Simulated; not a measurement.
# NaCNO: one contact scaled, part 2 of 3

Aim: change the length of one contact in NaCNO (C2–N3) by moving its two atoms, all else held, and follow energy and force. Methods of the runs shown: PAW. Its runs: shortest bond scaled by 1 (PAW); shortest bond scaled by 0.95 (PAW); shortest bond scaled by 0.9 (PAW); shortest bond scaled by 0.85 (PAW); shortest bond scaled by 0.7 (PAW and PAW (source dft)).

DFT LDA; a Materials Project cell. The steps go on from the part before.

**4. Shortest bond scaled by 0.9, PAW**

Input file input.yaml:

```yaml
crystal:
  lattice:
    - [1.8362941924, 1.0601849463, 5.064873833]
    - [-1.8362941924, 1.0601849463, 5.064873833]
    - [0.0, -2.1203698926, 5.064873833]
  atoms:
    - { symbol: Na, position: [0.50524, 0.50524, 0.50524] }
    - { symbol: C, position: [-0.003147, -0.003147, -0.003147] }
    - { symbol: "N", position: [0.926131, 0.926131, 0.926131] }
    - { symbol: O, position: [0.081775, 0.081775, 0.081775] }
kpoints:
  mp_grid: { grid: [6, 6, 6] }
scf:
  occupations: { method: fermi_dirac, width: 0.03 }
hamiltonian:
  xc: lda
  pseudopotentials: { kind: paw }
output:
  forces: true
  stress: true
  eigenvalues: true
  efg: { contact_densities: true }
  populations: true
```

Started as:

```bash
$ dft run input.yaml --threads 1 --pin off --max-ram 3072MiB --backend cpu --events-out ev --progress --plain --runs-dir out
```

Standard output:

```text
basis.fft_grid_basis auto: the FFT boxes are laid along the combinations [[1, 0, -1], [0, 1, -1], [0, 0, 1]] of the cell's own vectors, 3.673, 3.673 and 5.491 Å long. The dense box has 25×25×40 points. Along the cell's own vectors, as sized, it would have 40×40×40, 2.56 times as many. Of the 6 symmetry operations that the crystal satisfies within crystal.symmetry.tolerance (time reversal apart; of a slab, those that keep its plane) the dense box along the cell's own vectors carries 6, and the one as laid loses 4 of those. basis.fft_grid_basis: typed keeps the cell's own vectors: state it where this run's energies or levels are differenced outside the engine with another run's, or held beside a run that keeps those vectors.
Engine: dft
Pseudopotentials: kind: paw
Pseudopotential: Na, paw, valence charge 9, recommended cutoff 420 eV (normal)
Pseudopotential: C, paw, valence charge 4, recommended cutoff 420 eV (normal)
Pseudopotential: N, paw, valence charge 5, recommended cutoff 420 eV (normal)
Pseudopotential: O, paw, valence charge 6, recommended cutoff 420 eV (normal)
Functional definition: SPW92
  exchange = slater_x
  correlation = pw_c
Crystal: 4 atoms, lattice volume = 59.162 Å³
Basis set: ecut = 420 eV, 1163 PW (Γ), FFT grids on a1−a3, a2−a3, a3
Bands: 16, of which v1, the nominal top of the filled ones, is band 12 counted from 1 (11 counted from 0)
Symmetry: 6 space group operations
Space group: R3m (ITA 160), of the structure as read, at distance tolerance 3.9e-5 Å
k-points: 32 of 216 (time reversal used)
Non-local potential: Na, projectors of the file, l = 0: 3, l = 1: 2, l = 2: 1
Non-local potential: C, projectors of the file, l = 0: 2, l = 1: 2, l = 2: 1
Non-local potential: N, projectors of the file, l = 0: 2, l = 1: 2, l = 2: 1
Non-local potential: O, projectors of the file, l = 0: 2, l = 1: 2, l = 2: 1
PAW form: soft (Blöchl's): semilocal exchange-correlation on the pseudo side does not see the compensation charge
PAW frozen core: Na, regenerated for the run's functional, and the local potential with it (the file was generated under x = pbe(κ = 0.804, μ = 0.2195149727645171), c = pbe(β = 0.06672455060314922))
PAW frozen core: C, regenerated for the run's functional, and the local potential with it (the file was generated under x = pbe(κ = 0.804, μ = 0.2195149727645171), c = pbe(β = 0.06672455060314922))
PAW frozen core: N, regenerated for the run's functional, and the local potential with it (the file was generated under x = pbe(κ = 0.804, μ = 0.2195149727645171), c = pbe(β = 0.06672455060314922))
PAW frozen core: O, regenerated for the run's functional, and the local potential with it (the file was generated under x = pbe(κ = 0.804, μ = 0.2195149727645171), c = pbe(β = 0.06672455060314922))
PAW one-centre angular grid: Na, 110 points (default); XC on 64 Gauss nodes
PAW one-centre angular grid: C, 110 points (default); XC on 64 Gauss nodes
PAW one-centre angular grid: N, 110 points (default); XC on 64 Gauss nodes
PAW one-centre angular grid: O, 110 points (default); XC on 64 Gauss nodes
Initial density: superposition of atomic densities (neutral atoms: chi_scale 0, normalization atom), corrected by the library's trained network
Initial wavefunctions: pseudopotential atomic-orbital guess
Functional: x = slater, c = lda
SCF iter   1: F=—  HF=-2638.846610 eV  |F-HF|=—  |Δ(HF+E_count)|=         —  Δρ=1.10e-2  dr2=6.46e-2  ethr=1.77e-3  ⟨swp⟩=6.0  Hψ=2560  notcnv=0
preconditioner: auto → none  [insulator: Δε(μ)=4.340 eV  Ē_g=18.544 eV  σ=0.030 eV  W_gap=1.00  n_scr=14 (ndim 8)  ℏωp=22.6 eV  f_vac=0.174  D(μ)=0.00/eV (n_scr^D=0)  ε∞_Penn≈2.5]
SCF iter   2: F=—  HF=-2638.828500 eV  |F-HF|=—  |Δ(HF+E_count)|=   1.81e-2  Δρ=6.52e-3  dr2=1.75e-2  ethr=2.69e-4  ⟨swp⟩=2.1  Hψ=1110  notcnv=0
SCF iter   3: F=—  HF=-2638.824233 eV  |F-HF|=—  |Δ(HF+E_count)|=   4.27e-3  Δρ=2.32e-3  dr2=2.74e-3  ethr=7.27e-5  ⟨swp⟩=2.0  Hψ=896  notcnv=0
SCF iter   4: F=—  HF=-2638.823555 eV  |F-HF|=—  |Δ(HF+E_count)|=   6.78e-4  Δρ=8.67e-4  dr2=3.10e-4  ethr=1.14e-5  ⟨swp⟩=2.0  Hψ=751  notcnv=0
SCF iter   5: F=—  HF=-2638.823463 eV  |F-HF|=—  |Δ(HF+E_count)|=   9.25e-5  Δρ=3.27e-4  dr2=4.47e-5  ethr=1.29e-6  ⟨swp⟩=2.0  Hψ=698  notcnv=0
SCF iter   6: F=—  HF=-2638.823444 eV  |F-HF|=—  |Δ(HF+E_count)|=   1.89e-5  Δρ=6.63e-5  dr2=9.43e-7  ethr=1.86e-7  ⟨swp⟩=2.0  Hψ=653  notcnv=0
SCF iter   7: F=-2638.823443 eV  HF=-2638.823443 eV  |F-HF|=1.12e-8  |Δ(HF+E_count)|=   2.77e-7  Δρ=1.40e-5  dr2=4.57e-8  ethr=4.17e-10  ⟨swp⟩=3.2  Hψ=2265  notcnv=0
SCF 1 converged in 7 iterations: F = -2638.823443 eV  dr2 = 4.57e-8
SCF converged after 7 iterations
Free energy (F): -2638.823443 eV
Harris-Foulkes:  -2638.823443 eV  (|F-HF|=1.12e-8)
Internal energy: -2638.823443 eV  (E = F + TS)
E sigma→0 (E₀):  -2638.823443 eV
Fermi energy:    2.485291 eV
--- Per-component energies (eV) ---
  E_band       = -319.998709
  E_kinetic    = 516.709956
  E_local      = -2285.778042  (includes V_loc(G=0)·N_el)
  E_nonlocal   = 247.220885
  E_hartree    = 791.445993
  E_xc         = -214.669313
  E_vxc        = -274.018407  (∫ρ·V_xc dr)
  E_paw        = -603.634507  (= ΣΔE_a)
  E_vpaw       = -107.029297  (= ΣTr[D̂ρ^β])
  E_aug_tail   = 0.002536  (compensation charges beyond the density's cutoff)
  E_ewald      = -1090.501638
  E_core_change = 0.380688  (= ΣΔE_core)
  E_smearing   = -0.000000  (= −TS)
  E_closure    = -0.000000  (closes the sum)
  Σ components = -2638.823443   (vs F -2638.823443, Δ=0.00e0)
--- Forces (eV/Å), atoms counted from 1 ---
  atom   1  Na     0.00000000     0.00000000    -0.28019872
  atom   2  C      0.00000000    -0.00000000    18.61031505
  atom   3  N     -0.00000000     0.00000000   -14.99987191
  atom   4  O     -0.00000000     0.00000000    -3.33013258
  max |Σ_I F_I| component: 1.12e-4 eV/Å
--- Stress (GPa, compression-positive) ---
       -3.555420       0.000000       0.000000
        0.000000      -3.555420      -0.000000
        0.000000      -0.000000      27.829705
  P = ⅓ Tr σ = 6.9063 GPa (69.063 kbar)
--- PAW observables at the nuclei: V_zz in 10²¹ V/m², potentials from the cell's mean, atoms counted from 1 ---
  atom   1  Na V_zz =    +0.318519   η = 0.0000   by run symmetry: allowed
            electrostatic potential = -973.900485 V   contact ρ = 5836.258650 e/Å³
  atom   2  C  V_zz =    -2.629737   η = 0.0000   by run symmetry: allowed
            electrostatic potential = -408.121657 V   contact ρ = 853.329305 e/Å³
  atom   3  N  V_zz =    -4.963073   η = 0.0000   by run symmetry: allowed
            electrostatic potential = -509.171546 V   contact ρ = 1391.976626 e/Å³
  atom   4  O  V_zz =   +14.965961   η = 0.0000   by run symmetry: allowed
            electrostatic potential = -615.397646 V   contact ρ = 2124.880851 e/Å³
--- Band table (eV; the first three rows and the last of 32) ---
  k-point 0: bands = ["-47.8582", "-20.4064", "-20.3461", "-20.3461", "-18.6765", "-16.3582", "-5.5828", "-3.3501", "-3.3501", "-2.6415", "0.0534", "0.0534", "4.7120", "9.1824", "9.1824", "9.7838"]
  k-point 1: bands = ["-47.8577", "-20.4015", "-20.3621", "-20.3484", "-18.6455", "-16.3443", "-5.5048", "-3.6723", "-3.4026", "-2.5831", "-0.1198", "0.0095", "5.3569", "8.4153", "9.1275", "10.1961"]
  k-point 2: bands = ["-47.8568", "-20.4003", "-20.3842", "-20.3532", "-18.5846", "-16.3156", "-5.3430", "-4.2023", "-3.5069", "-2.5295", "-0.4229", "-0.0766", "6.7322", "7.5937", "9.0261", "10.5706"]
  k-point 31: bands = ["-47.8582", "-20.4188", "-20.3460", "-20.3460", "-18.6317", "-16.4102", "-5.2884", "-3.4045", "-3.4045", "-3.0652", "0.2059", "0.2059", "5.2845", "8.2056", "8.8285", "8.8285"]
--- Löwdin populations: 4 sites ---
  site symbol       q [e]
     0     Na      8.2402
     1      C      3.5805
     2      N      5.4399
     3      O      6.5473
  spilling = 0.008008 (of n_electrons = 24.000000)
```

Run time: 2.6 s. Hardware: 1 thread of Intel Xeon 6975P-C (Granite Rapids), shared host; peak memory 0.42 GiB.

This run gives: pressure 6.91 GPa; gap on the k mesh 4.51 eV; largest force 18.610 eV/Å; Vzz Na1 0.32 (η = 0.00), C2 -2.63 (η = 0.00), N3 -4.96 (η = 0.00), O4 14.97 (η = 0.00) (10²¹ V/m²).

**5. Shortest bond scaled by 0.85, PAW**

Changes to input.yaml since step 4:

```diff
@@ -7,4 +7,4 @@
     - { symbol: Na, position: [0.50524, 0.50524, 0.50524] }
-    - { symbol: C, position: [-0.003147, -0.003147, -0.003147] }
-    - { symbol: "N", position: [0.926131, 0.926131, 0.926131] }
+    - { symbol: C, position: [-0.0051115, -0.0051115, -0.0051115] }
+    - { symbol: "N", position: [0.9280955, 0.9280955, 0.9280955] }
     - { symbol: O, position: [0.081775, 0.081775, 0.081775] }
```

Started as:

```bash
$ dft run input.yaml --threads 1 --pin off --max-ram 3072MiB --backend cpu --events-out ev --progress --plain --runs-dir out
```

Standard output:

```text
basis.fft_grid_basis auto: the FFT boxes are laid along the combinations [[1, 0, -1], [0, 1, -1], [0, 0, 1]] of the cell's own vectors, 3.673, 3.673 and 5.491 Å long. The dense box has 25×25×40 points. Along the cell's own vectors, as sized, it would have 40×40×40, 2.56 times as many. Of the 6 symmetry operations that the crystal satisfies within crystal.symmetry.tolerance (time reversal apart; of a slab, those that keep its plane) the dense box along the cell's own vectors carries 6, and the one as laid loses 4 of those. basis.fft_grid_basis: typed keeps the cell's own vectors: state it where this run's energies or levels are differenced outside the engine with another run's, or held beside a run that keeps those vectors.
Engine: dft
Pseudopotentials: kind: paw
Pseudopotential: Na, paw, valence charge 9, recommended cutoff 420 eV (normal)
Pseudopotential: C, paw, valence charge 4, recommended cutoff 420 eV (normal)
Pseudopotential: N, paw, valence charge 5, recommended cutoff 420 eV (normal)
Pseudopotential: O, paw, valence charge 6, recommended cutoff 420 eV (normal)
Functional definition: SPW92
  exchange = slater_x
  correlation = pw_c
Crystal: 4 atoms, lattice volume = 59.162 Å³
Basis set: ecut = 420 eV, 1163 PW (Γ), FFT grids on a1−a3, a2−a3, a3
Bands: 16, of which v1, the nominal top of the filled ones, is band 12 counted from 1 (11 counted from 0)
Symmetry: 6 space group operations
Space group: R3m (ITA 160), of the structure as read, at distance tolerance 3.9e-5 Å
k-points: 32 of 216 (time reversal used)
Non-local potential: Na, projectors of the file, l = 0: 3, l = 1: 2, l = 2: 1
Non-local potential: C, projectors of the file, l = 0: 2, l = 1: 2, l = 2: 1
Non-local potential: N, projectors of the file, l = 0: 2, l = 1: 2, l = 2: 1
Non-local potential: O, projectors of the file, l = 0: 2, l = 1: 2, l = 2: 1
PAW form: soft (Blöchl's): semilocal exchange-correlation on the pseudo side does not see the compensation charge
PAW frozen core: Na, regenerated for the run's functional, and the local potential with it (the file was generated under x = pbe(κ = 0.804, μ = 0.2195149727645171), c = pbe(β = 0.06672455060314922))
PAW frozen core: C, regenerated for the run's functional, and the local potential with it (the file was generated under x = pbe(κ = 0.804, μ = 0.2195149727645171), c = pbe(β = 0.06672455060314922))
PAW frozen core: N, regenerated for the run's functional, and the local potential with it (the file was generated under x = pbe(κ = 0.804, μ = 0.2195149727645171), c = pbe(β = 0.06672455060314922))
PAW frozen core: O, regenerated for the run's functional, and the local potential with it (the file was generated under x = pbe(κ = 0.804, μ = 0.2195149727645171), c = pbe(β = 0.06672455060314922))
PAW one-centre angular grid: Na, 110 points (default); XC on 64 Gauss nodes
PAW one-centre angular grid: C, 110 points (default); XC on 64 Gauss nodes
PAW one-centre angular grid: N, 110 points (default); XC on 64 Gauss nodes
PAW one-centre angular grid: O, 110 points (default); XC on 64 Gauss nodes
Initial density: superposition of atomic densities (neutral atoms: chi_scale 0, normalization atom), corrected by the library's trained network
Initial wavefunctions: pseudopotential atomic-orbital guess
Functional: x = slater, c = lda
SCF iter   1: F=—  HF=-2637.457175 eV  |F-HF|=—  |Δ(HF+E_count)|=         —  Δρ=1.15e-2  dr2=6.90e-2  ethr=1.77e-3  ⟨swp⟩=5.9  Hψ=2547  notcnv=0
preconditioner: auto → none  [insulator: Δε(μ)=4.332 eV  Ē_g=18.765 eV  σ=0.030 eV  W_gap=1.00  n_scr=14 (ndim 8)  ℏωp=22.6 eV  f_vac=0.182  D(μ)=0.00/eV (n_scr^D=0)  ε∞_Penn≈2.5]
SCF iter   2: F=—  HF=-2637.439156 eV  |F-HF|=—  |Δ(HF+E_count)|=   1.80e-2  Δρ=7.36e-3  dr2=2.33e-2  ethr=2.88e-4  ⟨swp⟩=2.0  Hψ=1089  notcnv=0
SCF iter   3: F=—  HF=-2637.433400 eV  |F-HF|=—  |Δ(HF+E_count)|=   5.76e-3  Δρ=2.34e-3  dr2=2.63e-3  ethr=9.72e-5  ⟨swp⟩=2.0  Hψ=897  notcnv=0
SCF iter   4: F=—  HF=-2637.432636 eV  |F-HF|=—  |Δ(HF+E_count)|=   7.63e-4  Δρ=8.37e-4  dr2=2.59e-4  ethr=1.10e-5  ⟨swp⟩=2.0  Hψ=758  notcnv=0
SCF iter   5: F=—  HF=-2637.432541 eV  |F-HF|=—  |Δ(HF+E_count)|=   9.56e-5  Δρ=2.72e-4  dr2=2.99e-5  ethr=1.08e-6  ⟨swp⟩=2.0  Hψ=748  notcnv=0
SCF iter   6: F=—  HF=-2637.432528 eV  |F-HF|=—  |Δ(HF+E_count)|=   1.33e-5  Δρ=6.37e-5  dr2=9.42e-7  ethr=1.25e-7  ⟨swp⟩=2.0  Hψ=739  notcnv=0
SCF iter   7: F=-2637.432527 eV  HF=-2637.432527 eV  |F-HF|=2.00e-9  |Δ(HF+E_count)|=   3.47e-7  Δρ=1.55e-5  dr2=4.70e-8  ethr=4.17e-10  ⟨swp⟩=3.0  Hψ=2277  notcnv=0
SCF 1 converged in 7 iterations: F = -2637.432527 eV  dr2 = 4.70e-8
SCF converged after 7 iterations
Free energy (F): -2637.432527 eV
Harris-Foulkes:  -2637.432527 eV  (|F-HF|=2.00e-9)
Internal energy: -2637.432527 eV  (E = F + TS)
E sigma→0 (E₀):  -2637.432527 eV
Fermi energy:    2.497330 eV
--- Per-component energies (eV) ---
  E_band       = -321.316613
  E_kinetic    = 520.380872
  E_local      = -2302.892333  (includes V_loc(G=0)·N_el)
  E_nonlocal   = 250.068455
  E_hartree    = 797.091008
  E_xc         = -215.176649
  E_vxc        = -274.655307  (∫ρ·V_xc dr)
  E_paw        = -604.816524  (= ΣΔE_a)
  E_vpaw       = -108.405287  (= ΣTr[D̂ρ^β])
  E_aug_tail   = 0.002541  (compensation charges beyond the density's cutoff)
  E_ewald      = -1082.470585
  E_core_change = 0.380688  (= ΣΔE_core)
  E_smearing   = -0.000000  (= −TS)
  E_closure    = -0.000000  (closes the sum)
  Σ components = -2637.432527   (vs F -2637.432527, Δ=0.00e0)
--- Forces (eV/Å), atoms counted from 1 ---
  atom   1  Na     0.00000000     0.00000000    -0.44511271
  atom   2  C      0.00000000    -0.00000000    32.81397058
  atom   3  N      0.00000000     0.00000000   -28.30614389
  atom   4  O      0.00000000     0.00000000    -4.06251616
  max |Σ_I F_I| component: 1.98e-4 eV/Å
--- Stress (GPa, compression-positive) ---
       -3.720235       0.000000       0.000000
        0.000000      -3.720235      -0.000000
        0.000000      -0.000000      58.716192
  P = ⅓ Tr σ = 17.0919 GPa (170.919 kbar)
--- PAW observables at the nuclei: V_zz in 10²¹ V/m², potentials from the cell's mean, atoms counted from 1 ---
  atom   1  Na V_zz =    +0.296298   η = 0.0000   by run symmetry: allowed
            electrostatic potential = -973.842520 V   contact ρ = 5836.235685 e/Å³
  atom   2  C  V_zz =    -2.646008   η = 0.0000   by run symmetry: allowed
            electrostatic potential = -408.690915 V   contact ρ = 854.031909 e/Å³
  atom   3  N  V_zz =    -6.686785   η = 0.0000   by run symmetry: allowed
            electrostatic potential = -509.533596 V   contact ρ = 1392.169991 e/Å³
  atom   4  O  V_zz =   +16.861533   η = 0.0000   by run symmetry: allowed
            electrostatic potential = -615.608264 V   contact ρ = 2125.046032 e/Å³
--- Band table (eV; the first three rows and the last of 32) ---
  k-point 0: bands = ["-47.9111", "-20.4555", "-20.3982", "-20.3982", "-18.3547", "-16.8279", "-5.3509", "-3.6389", "-3.6389", "-2.7250", "0.0776", "0.0776", "4.7281", "9.7013", "9.7013", "9.7494"]
  k-point 1: bands = ["-47.9106", "-20.4508", "-20.4134", "-20.4005", "-18.3178", "-16.8215", "-5.2725", "-3.9428", "-3.6896", "-2.6583", "-0.0969", "0.0351", "5.3435", "8.7690", "9.6386", "10.1618"]
  k-point 2: bands = ["-47.9097", "-20.4485", "-20.4358", "-20.4052", "-18.2442", "-16.8082", "-5.1129", "-4.4417", "-3.7905", "-2.5929", "-0.3999", "-0.0484", "6.6797", "7.8930", "9.5235", "10.5233"]
  k-point 31: bands = ["-47.9111", "-20.4663", "-20.3981", "-20.3981", "-18.2927", "-16.8957", "-5.0741", "-3.6837", "-3.6837", "-3.1039", "0.2115", "0.2115", "5.2475", "8.1454", "9.3342", "9.3342"]
--- Löwdin populations: 4 sites ---
  site symbol       q [e]
     0     Na      8.2426
     1      C      3.5735
     2      N      5.3952
     3      O      6.5824
  spilling = 0.008596 (of n_electrons = 24.000000)
```

Run time: 2.6 s. Hardware: 1 thread of Intel Xeon 6975P-C (Granite Rapids), shared host; peak memory 0.42 GiB.

This run gives: pressure 17.09 GPa; gap on the k mesh 4.52 eV; largest force 32.814 eV/Å; Vzz Na1 0.30 (η = 0.00), C2 -2.65 (η = 0.00), N3 -6.69 (η = 0.00), O4 16.86 (η = 0.00) (10²¹ V/m²).

[end of part 2 of 3]
